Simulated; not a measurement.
**Ga15BiP16: frames of a relaxation, Bi_Ga, charge +0, atoms relaxed at the host's cell**

Level of theory: PBEsol, no spin polarisation, scalar-relativistic; plane waves to 420 eV (PAW set soft_2), k-mesh 2×2×2 shifted by half a step.

Positions in Å and forces in eV/Å; free energies count from the last frame.

```
32
Lattice="-5.438 5.438 -5.438 -5.438 -5.438 5.438 5.438 5.438 5.438" Properties=species:S:1:pos:R:3:forces:R:3 pbc="T T T" step=1 dE=2.537eV
Bi    0.000    2.719    2.719    0.000    0.000    0.000
Ga    0.000    0.000    5.438    0.129   -0.118    0.118
Ga    2.719    2.719    5.438    0.118   -0.129    0.118
Ga   -5.438    2.719    2.719    0.000    0.000    0.000
Ga   -2.719    5.438    2.719   -0.118    0.118    0.129
Ga   -5.438    2.719   -2.719    0.000    0.000    0.000
Ga    0.000    5.438    0.000    0.129    0.118   -0.118
Ga   -2.719    2.719    5.438   -0.118    0.129    0.118
Ga   -5.438    0.000    0.000   -0.129    0.118    0.118
Ga   -2.719    2.719    0.000   -0.118   -0.129   -0.118
Ga    2.719    5.438    2.719    0.118    0.118   -0.129
Ga   -5.438   -2.719    2.719    0.000    0.000    0.000
Ga   -2.719    0.000    2.719   -0.118   -0.118   -0.129
Ga    0.000    0.000    0.000   -0.129   -0.118   -0.118
Ga   -2.719   -2.719    5.438    0.118    0.129   -0.118
Ga   -2.719    5.438   -2.719    0.118   -0.118    0.129
P     1.360    1.360    1.360    2.346   -2.346   -2.346
P    -4.079    4.079   -1.360   -0.006    0.061   -0.006
P    -1.360    6.798   -1.360   -0.061    0.006   -0.006
P    -4.079    1.360    1.360    0.061    0.006    0.006
P    -1.360    4.079    1.360   -2.346    2.346   -2.346
P     1.360    6.798    1.360   -0.006   -0.061    0.006
P    -4.079   -1.360    4.079   -0.006   -0.006    0.061
P    -1.360    1.360    4.079   -2.346   -2.346    2.346
P     1.360    4.079    4.079    2.346    2.346    2.346
P    -1.360    1.360   -1.360    0.006    0.006    0.061
P    -1.360   -1.360    6.798   -0.061   -0.006    0.006
P     1.360    1.360    6.798   -0.006    0.006   -0.061
P    -1.360   -1.360    1.360    0.006    0.061    0.006
P    -4.079    4.079    4.079    0.061   -0.006   -0.006
P    -6.798    1.360   -1.360    0.006   -0.061   -0.006
P    -6.798   -1.360    1.360    0.006   -0.006   -0.061
```

```
32
Lattice="-5.438 5.438 -5.438 -5.438 -5.438 5.438 5.438 5.438 5.438" Properties=species:S:1:pos:R:3:forces:R:3 pbc="T T T" step=2 dE=0.391eV
Bi    0.000    2.719    2.719    0.000    0.000    0.000
Ga    0.014   -0.028    5.466   -0.040   -0.018    0.018
Ga    2.747    2.705    5.466    0.018    0.040    0.018
Ga   -5.438    2.719    2.719    0.000    0.000    0.000
Ga   -2.747    5.466    2.733   -0.018    0.018   -0.040
Ga   -5.438    2.719   -2.719    0.000    0.000    0.000
Ga    0.014    5.466   -0.028   -0.040    0.018   -0.018
Ga   -2.747    2.733    5.466   -0.018   -0.040    0.018
Ga   -5.452    0.028    0.028    0.040    0.018    0.018
Ga   -2.747    2.705   -0.028   -0.018    0.040   -0.018
Ga    2.747    5.466    2.705    0.018    0.018    0.040
Ga   -5.438   -2.719    2.719    0.000    0.000    0.000
Ga   -2.747   -0.028    2.705   -0.018   -0.018    0.040
Ga   -0.014   -0.028   -0.028    0.040   -0.018   -0.018
Ga   -2.692   -2.705    5.411    0.018   -0.040   -0.018
Ga   -2.692    5.411   -2.705    0.018   -0.018   -0.040
P     1.472    1.247    1.247    0.820   -0.820   -0.820
P    -4.084    4.080   -1.365   -0.085   -0.068   -0.085
P    -1.361    6.804   -1.365    0.068    0.085   -0.085
P    -4.077    1.365    1.365   -0.068    0.085    0.085
P    -1.472    4.191    1.247   -0.820    0.820   -0.820
P     1.354    6.797    1.365   -0.085    0.068    0.085
P    -4.084   -1.365    4.080   -0.085   -0.085   -0.068
P    -1.472    1.247    4.191   -0.820   -0.820    0.820
P     1.472    4.191    4.191    0.820    0.820    0.820
P    -1.354    1.365   -1.358    0.085    0.085   -0.068
P    -1.361   -1.365    6.804    0.068   -0.085    0.085
P     1.354    1.365    6.797   -0.085    0.085    0.068
P    -1.354   -1.358    1.365    0.085   -0.068    0.085
P    -4.077    4.073    4.073   -0.068   -0.085   -0.085
P    -6.793    1.358   -1.365    0.085    0.068   -0.085
P    -6.793   -1.365    1.358    0.085   -0.085    0.068
```

```
32
Lattice="-5.438 5.438 -5.438 -5.438 -5.438 5.438 5.438 5.438 5.438" Properties=species:S:1:pos:R:3:forces:R:3 pbc="T T T" step=4 dE=0.000eV
Bi    0.000    2.719    2.719    0.000    0.000    0.000
Ga    0.010   -0.047    5.486    0.002    0.001   -0.001
Ga    2.767    2.709    5.486   -0.001   -0.002   -0.001
Ga   -5.438    2.719    2.719    0.000    0.000    0.000
Ga   -2.767    5.486    2.729    0.001   -0.001    0.002
Ga   -5.438    2.719   -2.719    0.000    0.000    0.000
Ga    0.010    5.486   -0.047    0.002   -0.001    0.001
Ga   -2.767    2.729    5.486    0.001    0.002   -0.001
Ga   -5.448    0.047    0.047   -0.002   -0.001   -0.001
Ga   -2.767    2.709   -0.047    0.001   -0.002    0.001
Ga    2.767    5.486    2.709   -0.001   -0.001   -0.002
Ga   -5.438   -2.719    2.719    0.000    0.000    0.000
Ga   -2.767   -0.047    2.709    0.001    0.001   -0.002
Ga   -0.010   -0.047   -0.047   -0.002    0.001    0.001
Ga   -2.672   -2.709    5.391   -0.001    0.002    0.001
Ga   -2.672    5.391   -2.709   -0.001    0.001    0.002
P     1.550    1.169    1.169   -0.002    0.002    0.002
P    -4.101    4.080   -1.382   -0.009   -0.007   -0.009
P    -1.361    6.820   -1.382    0.007    0.009   -0.009
P    -4.077    1.382    1.382   -0.007    0.009    0.009
P    -1.550    4.270    1.169    0.002   -0.002    0.002
P     1.338    6.797    1.382   -0.009    0.007    0.009
P    -4.101   -1.382    4.080   -0.009   -0.009   -0.007
P    -1.550    1.169    4.270    0.002    0.002   -0.002
P     1.550    4.270    4.270   -0.002   -0.002   -0.002
P    -1.338    1.382   -1.358    0.009    0.009   -0.007
P    -1.361   -1.382    6.820    0.007   -0.009    0.009
P     1.338    1.382    6.797   -0.009    0.009    0.007
P    -1.338   -1.358    1.382    0.009   -0.007    0.009
P    -4.077    4.057    4.057   -0.007   -0.009   -0.009
P    -6.776    1.358   -1.382    0.009    0.007   -0.009
P    -6.776   -1.382    1.358    0.009   -0.009    0.007
```

Timing: 4 timed runs behind this (inputs of 2 to 32 atoms) needed 1.1 to 24 s of wall time each, on 8 threads of Arm Neoverse V2. Among them: PBEsol cell relaxation (2 atoms), 1.3 s; PBEsol single point (32 atoms), 6 s; PBEsol relaxation (32 atoms), 24 s. Launch command: `dft run input.yaml --threads 8 --pin off --max-ram 16384MiB --backend cpu --events-out ev --progress --plain --runs-dir out`. The times give a sense of scale, and aren't a controlled comparison. The machines were shared, and the program was a development build.
